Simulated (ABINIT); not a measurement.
# NbPd2 (Immm) in ABINIT: relaxation of cell and atoms with LDA

Aim: the relaxation of cell and atoms of NbPd2 with LDA.

All numbers are computed with ABINIT 10.8.3 (patched build); they aren't measurements. Logs are shortened: lines on timing, memory, paths and dates and some standing lists are left out, and cuts for length are marked. The log counts tension as positive stress, the text compression.

### 1 Starting point

Symmetry: Immm, No. 71, orthorhombic system. Conventional cell: a = 2.835 Å, b = 3.945 Å, c = 8.441 Å, α = 90.00°, β = 90.00°, γ = 90.00°. Around Pd (site symmetry mm2) lie 5 Nb at 2.81 Å and 7 Pd at 2.81 to 2.84 Å. Nb (site symmetry mmm) has 10 Pd at 2.81 Å and 2 Nb at 2.84 Å as nearest neighbours.

The cell comes from a database or a generator and needn't be the stable form of this composition.

### 2 Relaxation of cell and atoms, LDA

run.abi

```
pp_dirpath "./"
pseudos "Pd.LDA_PW-JTH.xml, Nb.LDA_PW-JTH.xml"

acell 9.2019940741 9.2019940741 9.2019940741
rprim
    -0.2911219631     0.4050304968     0.8667169661
     0.2911219631    -0.4050304968     0.8667169661
     0.2911219631     0.4050304968    -0.8667169661
ntypat 2
znucl 46 41
natom 3
typat 1 1 2
xcart
     0.0000000000     0.0000000000     5.3184581789
     0.0000000000     0.0000000000    10.6325905928
     0.0000000000     0.0000000000     0.0000000000
chkprim 0
chksymtnons 0
tolsym 1.0e-6

ecut 22.0
pawecutdg 44.0
pawovlp -1

kptopt 1
ngkpt 7 7 7
nshiftk 1
shiftk 0.0 0.0 0.0

ixc 7

nband 30
occopt 3
tsmear 0.05 eV

nstep 100
tolvrs 1.0e-9

iomode 3
prtwf 0
prtden 0
prteig 0
prtebands 0
enunit 2

ionmov 2
ntime 60
tolmxf 0.0002
optcell 2
dilatmx 1.08
ecutsm 0.5
```

Potentials or basis: JTH PAW LDA v2.0.

The run is started by

```sh
> mpirun --bind-to none -np 4 abinit run.abi > log 2>&1
```

run.abo:

```text
.Version 10.8.3 of ABINIT
 Symmetries : space group Im m m (# 71); Bravais oI (body-center ortho.)
================================================================================
 Values of the parameters that define the memory need of the present run
     intxc =       0    ionmov =       2      iscf =      17    lmnmax =      18
     lnmax =       6     mgfft =      45  mpssoang =       3    mqgrid =    3001
     natom =       3  nloc_mem =       2    nspden =       1   nspinor =       1
    nsppol =       1      nsym =       8    n1xccc =       1    ntypat =       2
    occopt =       3   xclevel =       1
       mpw =        1999          nfft =       91125          nkpt =          64
Pmy_natom=         1
 PAW method is used; the additional fine FFT grid is defined by:
   mgfftf=        60    nfftf =    216000
================================================================================
================================================================================

--------------------------------------------------------------------------------
------------- Echo of variables that govern the present computation ------------
--------------------------------------------------------------------------------
 -outvars: echo values of preprocessed input variables --------
            acell      9.2019940741E+00  9.2019940741E+00  9.2019940741E+00 Bohr
              amu      1.06420000E+02  9.29063800E+01
          chkprim           0
      chksymtnons           0
          dilatmx      1.08000000E+00
             ecut      2.20000000E+01 Hartree
           ecutsm      5.00000000E-01 Hartree
           enunit           2
           ionmov           2
                       outvar_i_n : Printing only first  50 k-points.
              ixc           7
                       outvar_i_n : Printing only first  50 k-points.
         kptrlatt        7    0    0      0    7    0      0    0    7
          kptrlen      3.75046361E+01
            natom           3
            nband          30
            ngfft          45      45      45
          ngfftdg          60      60      60
             nkpt          64
            nstep         100
             nsym           8
            ntime          60
           ntypat           2
                       prtocc : prtvol=0, do not print more k-points.
           occopt           3
          optcell           2
        pawecutdg      4.40000000E+01 Hartree
          pawovlp     -1.0000000000E+00
           prtden           0
        prtebands           0
           prteig           0
            prtwf           0
            rprim     -2.9112196310E-01  4.0503049680E-01  8.6671696610E-01
                       2.9112196310E-01 -4.0503049680E-01  8.6671696610E-01
                       2.9112196310E-01  4.0503049680E-01 -8.6671696610E-01
          spgroup          71
           tolmxf      2.00000000E-04
           tolsym      1.00000000E-06
           tolvrs      1.00000000E-09
           tsmear      1.83746611E-03 Hartree
            typat      1  1  2
           useylm           1
                       outvars : Printing only first  50 k-points.
           xangst      1.0256941933E-17  3.6869184539E-17  2.8144068636E+00
                       4.8493530392E-17  8.0631760111E-17  5.6265246308E+00
                       0.0000000000E+00  0.0000000000E+00  0.0000000000E+00
            xcart      1.9382811143E-17  6.9672661265E-17  5.3184581790E+00
                       9.1639491319E-17  1.5237194366E-16  1.0632590593E+01
                       0.0000000000E+00  0.0000000000E+00  0.0000000000E+00
             xred      3.3342373000E-01  3.3342373000E-01  0.0000000000E+00
                       6.6657627000E-01  6.6657627000E-01  0.0000000000E+00
                       0.0000000000E+00  0.0000000000E+00  0.0000000000E+00
            znucl       46.00000   41.00000

================================================================================

 chkinp: Checking input parameters for consistency.

================================================================================
== DATASET  1 ==================================================================

--- !DatasetInfo
iteration_state: {dtset: 1, }
dimensions: {natom: 3, nkpt: 64, mband: 30, nsppol: 1, nspinor: 1, nspden: 1, mpw: 1999, }
cutoff_energies: {ecut:  22.0, pawecutdg:  44.0, }
electrons: {nelect:   4.90000000E+01, charge:   0.00000000E+00, occopt:   3.00000000E+00, tsmear:   1.83746611E-03, }
meta: {optdriver: 0, ionmov: 2, optcell: 2, iscf: 17, paral_kgb: 0, }
...

 Exchange-correlation functional for the present dataset will be:
  LDA: Perdew-Wang 92 LSD fit to Ceperley-Alder data - ixc=7
  J.P.Perdew and Y.Wang, PRB 45, 13244 (1992)

 Real(R)+Recip(G) space primitive vectors, cartesian coordinates (Bohr,Bohr^-1):
 R(1)= -2.6789026  3.7270882  7.9755244  G(1)=  0.0000000  0.1341530  0.0626918
 R(2)=  2.6789026 -3.7270882  7.9755244  G(2)=  0.1866436  0.0000000  0.0626918
 R(3)=  2.6789026  3.7270882 -7.9755244  G(3)=  0.1866436  0.1341530  0.0000000
 Unit cell volume ucvol=  3.1852669E+02 bohr^3
 Angles (23,13,12)=  1.46149723E+02  1.32213924E+02  5.98413152E+01 degrees

 Coarse grid specifications (used for wave-functions):

 getcut: wavevector=  0.0000  0.0000  0.0000  ngfft=  45  45  45
         ecut(hartree)=     25.661   => boxcut(ratio)=   2.09749

 Fine grid specifications (used for densities):

 getcut: wavevector=  0.0000  0.0000  0.0000  ngfft=  60  60  60
         ecut(hartree)=     51.322   => boxcut(ratio)=   2.02194

--- Pseudopotential description ------------------------------------------------
- pspini: atom type   1  psp file is ./Pd.LDA_PW-JTH.xml
 Pseudopotential format is: paw10
 basis_size (lnmax)=  6 (lmn_size= 18), orbitals=   0   0   1   1   2   2
 Spheres core radius: rc_sph= 2.51164926
 Shapefunction is SIN type: shapef(r)=[sin(pi*r/rshp)/(pi*r/rshp)]**2
 Radius for shape functions =  2.51164926
 Compensation charge density is not taken into account in XC energy/potential

- pspini: atom type   2  psp file is ./Nb.LDA_PW-JTH.xml
 Pseudopotential format is: paw10
 basis_size (lnmax)=  6 (lmn_size= 18), orbitals=   0   0   1   1   2   2
 Spheres core radius: rc_sph= 2.22094190
 Shapefunction is BESSEL type: shapef(r,l)=aa(1,l)*jl(q(1,l)*r)+aa(2,l)*jl(q(2,l)*r)
 Radius for shape functions =  1.90969629
 Compensation charge density is not taken into account in XC energy/potential

   5.14720147E+03                                ecore*ucvol(ha*bohr**3)
--------------------------------------------------------------------------------

================================================================================

=== [ionmov= 2] Broyden-Fletcher-Goldfarb-Shanno method (forces)
================================================================================

--- Iteration: ( 1/60) Internal Cycle: (1/1)
--------------------------------------------------------------------------------

---SELF-CONSISTENT-FIELD CONVERGENCE--------------------------------------------
[... 817 lines left out ...]
 Difference of energy with previous step (new-old):
           Absolute (Ha)=-1.08522E-07
           Relative     =-3.43499E-10

 At Broyd/MD step   7, gradients are converged :
  max grad (force/stress) = 1.4157E-04 < tolmxf= 2.0000E-04 ha/bohr (free atoms)

================================================================================

 ----iterations are completed or convergence reached----

 Mean square residual over all n,k,spin=   10.264E-11; max=  19.682E-08
 reduced coordinates (array xred) for    3 atoms
       0.333270381542      0.333270381542     -0.000000000000
       0.666729618458      0.666729618458     -0.000000000000
       0.000000000000      0.000000000000      0.000000000000
 rms dE/dt=  2.7507E-04; max dE/dt=  3.3689E-04; dE/dt below (all hartree)
    1      -0.000336890970     -0.000336890970      0.000336890970
    2       0.000336890970      0.000336890970     -0.000336890970
    3       0.000000000000      0.000000000000      0.000000000000

 cartesian coordinates (angstrom) at end:
    1      0.00000000000000    -0.00000000000000     2.75811216040386
    2      0.00000000000000    -0.00000000000000     5.51778726888636
    3      0.00000000000000     0.00000000000000    -0.00000000000000

 cartesian forces (hartree/bohr) at end:
    1      0.00000000000000     0.00000000000000     0.00004308293625
    2     -0.00000000000000    -0.00000000000000    -0.00004308293625
    3     -0.00000000000000     0.00000000000000     0.00000000000000
 frms,max,avg= 2.0309491E-05 4.3082936E-05   0.000E+00  0.000E+00  0.000E+00 h/b

 cartesian forces (eV/Angstrom) at end:
    1      0.00000000000000     0.00000000000000     0.00221541365637
    2     -0.00000000000000    -0.00000000000000    -0.00221541365637
    3     -0.00000000000000     0.00000000000000     0.00000000000000
 frms,max,avg= 1.0443560E-03 2.2154137E-03   0.000E+00  0.000E+00  0.000E+00 e/A
 length scales=  9.028263030311  9.028263030311  9.028263030311 bohr
              =  4.777551046438  4.777551046438  4.777551046438 angstroms
 Fermi (or HOMO) energy (hartree) =   0.51742   Average Vxc (hartree)=  -0.48022
 Eigenvalues (hartree) for nkpt=  64  k points:
 kpt#   1, nband= 30, wtk=  0.00292, kpt=  0.0000  0.0000  0.0000 (reduced coord)
  -2.59415   -2.59248   -1.50230   -1.34195   -1.34111   -1.33534   -1.33443   -1.33120
  -1.32862   -0.62713   -0.62435   -0.60069    0.23446    0.32826    0.35307    0.36443
   0.37034    0.38386    0.39526    0.39736    0.43673    0.44020    0.44413    0.46844
   0.48396    0.50963    0.60596    0.64000    0.71454    0.82091
      occupation numbers for kpt#   1
   2.00000    2.00000    2.00000    2.00000    2.00000    2.00000    2.00000    2.00000
   2.00000    2.00000    2.00000    2.00000    2.00000    2.00000    2.00000    2.00000
   2.00000    2.00000    2.00000    2.00000    2.00000    2.00000    2.00000    2.00000
   2.00000    1.97166    0.00000    0.00000    0.00000    0.00000
 prteigrs : prtvol=0 or 1, do not print more k-points.

 Fermi (or HOMO) energy (eV) =  14.07979   Average Vxc (eV)= -13.06741
 Eigenvalues (   eV  ) for nkpt=  64  k points:
 kpt#   1, nband= 30, wtk=  0.00292, kpt=  0.0000  0.0000  0.0000 (reduced coord)
 -70.59030  -70.54497  -40.87955  -36.51634  -36.49347  -36.33643  -36.31170  -36.22381
 -36.15359  -17.06515  -16.98950  -16.34563    6.38004    8.93254    9.60739    9.91677
  10.07733   10.44528   10.75571   10.81258   11.88399   11.97839   12.08533   12.74698
  13.16912   13.86768   16.48888   17.41539   19.44374   22.33803
 prteigrs : prtvol=0 or 1, do not print more k-points.

--- !EnergyTerms
iteration_state     : {dtset: 1, itime: 7, icycle: 1, }
comment             : Components of total free energy in Hartree
kinetic             :  3.91288379231313E+01
hartree             :  3.87500202474785E+01
xc                  : -1.51721910668443E+01
Ewald energy        : -2.51039817052489E+02
psp_core            :  1.70667261828655E+01
local_psp           : -1.39441628322825E+02
PAW spherical_terms : -5.22358408377486E+00
internal            : -3.15931636172457E+02
'-kT*entropy'       : -4.15294828412380E-04
total_energy        : -3.15932051467286E+02
total_energy_eV     : -8.59694907996146E+03
...

--- !EnergyTermsDC
iteration_state     : {dtset: 1, itime: 7, icycle: 1, }
comment             : '"Double-counting" decomposition of free energy'
band_energy         : -2.32528822410368E+01
Ewald energy        : -2.51039817052489E+02
psp_core            :  1.70667261828655E+01
xc_dc               : -3.61928202351849E+01
PAW spherical_terms : -2.25128614750950E+01
internal            : -3.15931654820940E+02
'-kT*entropy'       : -4.15294828412380E-04
total_energy_dc     : -3.15932070115768E+02
total_energy_dc_eV  : -8.59694958741252E+03
...

--- !EnergyTermsWithPAWCore
iteration_state     : {dtset: 1, itime: 7, icycle: 1, }
comment             : 'Components of total free energy, including PAW core contributions'
Total energy        : -1.38986494202973E+04
Total energy DC     : -1.38986494389458E+04
Total energy (eV)   : -3.78201517673190E+05
Total energy DC (eV): -3.78201518180641E+05
...

 rms coord change=  1.0223E-04   atom, delta coord (reduced):
     1       -0.000153348462     -0.000153348462     -0.000000000000
     2        0.000153348462      0.000153348462     -0.000000000000
     3        0.000000000000      0.000000000000      0.000000000000

 Cartesian components of stress tensor (hartree/bohr^3)
  sigma(1 1)= -2.52644228E-08  sigma(3 2)=  0.00000000E+00
  sigma(2 2)= -1.42925984E-08  sigma(3 1)=  0.00000000E+00
  sigma(3 3)=  1.41571523E-06  sigma(2 1)=  0.00000000E+00

-Cartesian components of stress tensor (GPa)         [Pressure= -1.3496E-02 GPa]
- sigma(1 1)= -7.43304982E-04  sigma(3 2)=  0.00000000E+00
- sigma(2 2)= -4.20502764E-04  sigma(3 1)=  0.00000000E+00
- sigma(3 3)=  4.16517802E-02  sigma(2 1)=  0.00000000E+00

== END DATASET(S) ==============================================================
================================================================================

 -outvars: echo values of variables after computation  --------
            acell      9.0282630303E+00  9.0282630303E+00  9.0282630303E+00 Bohr
           etotal     -3.1593207012E+02
            fcart      7.4921204805E-21  1.1979988461E-20  4.3082936249E-05
                      -7.4921204789E-21 -1.4238742986E-20 -4.3082936249E-05
                      -1.6003656074E-30  2.2587545249E-21  2.2587545255E-21
            rprim     -2.9118952539E-01  4.0624939224E-01  8.6612360065E-01
                       2.9118952539E-01 -4.0624939224E-01  8.6612360065E-01
                       2.9118952539E-01  4.0624939224E-01 -8.6612360065E-01
           strten     -2.5264422832E-08 -1.4292598445E-08  1.4157152348E-06
                       0.0000000000E+00  0.0000000000E+00  0.0000000000E+00
           xangst      9.7216031744E-17 -7.2218054479E-17  2.7581121604E+00
                       1.1891839230E-16 -1.7309180920E-16  5.5177872689E+00
                       1.9292220009E-19  1.5888695763E-19 -4.5424406829E-20
             xred      3.3327038154E-01  3.3327038154E-01 -1.4168057276E-19
                       6.6672961846E-01  6.6672961846E-01 -1.4033520685E-19
                       3.5442981009E-20  6.3849212766E-20  1.1026970920E-19
 Calculation completed.
```

It took 10 min on 4 MPI ranks of Arm Neoverse V2, shared host; peak memory 0.72 GiB.

What came out:

- Free energy: -8596.9496 eV
- Relaxed volume: 14.90 Å³/atom
- Relaxed cell: a = 4.778 Å, b = 4.778 Å, c = 4.778 Å, α = 146.14°, β = 132.06°, γ = 59.98°
- Space group after relaxing (to 0.05 Å): Immm (No. 71)
- Energy gained by relaxing: 31.3 meV/atom
- Ionic steps: 7
- Pressure after relaxing: 0.0 GPa
- Band gap on the k mesh: none (metal or under the smearing width)
- Valence electrons inside the program's atomic spheres: Pd 17.11; Nb 10.13

Forces in eV/Å, atoms in the order of the input:
```
Pd   0.000  0.000  0.002
Pd   0.000  0.000 -0.002
Nb   0.000  0.000  0.000
```

The path:
```tsv
step	energy change (eV)	largest force (eV/Å)	pressure (GPa)	volume (Å³)
1	0.0000	0.0455	-11.38	47.20
2	-0.0814	0.0052	-4.42	45.58
3	-0.0937	0.0213	0.42	44.62
4	-0.0938	0.0167	-0.02	44.70
5	-0.0938	0.0142	-0.05	44.70
6	-0.0939	0.0017	-0.06	44.70
7	-0.0939	0.0022	-0.01	44.69
```

Final structure:
```
CELL_PARAMETERS angstrom
-1.39117 1.94088 4.13795
1.39117 -1.94088 4.13795
1.39117 1.94088 -4.13795
ATOMIC_POSITIONS crystal
Pd 0.33327 0.33327 0.00000
Pd 0.66673 0.66673 0.00000
Nb 0.00000 0.00000 0.00000
```

Caveat: the k mesh is coarse (spacing up to 0.39 Å⁻¹), so the values aren't converged.
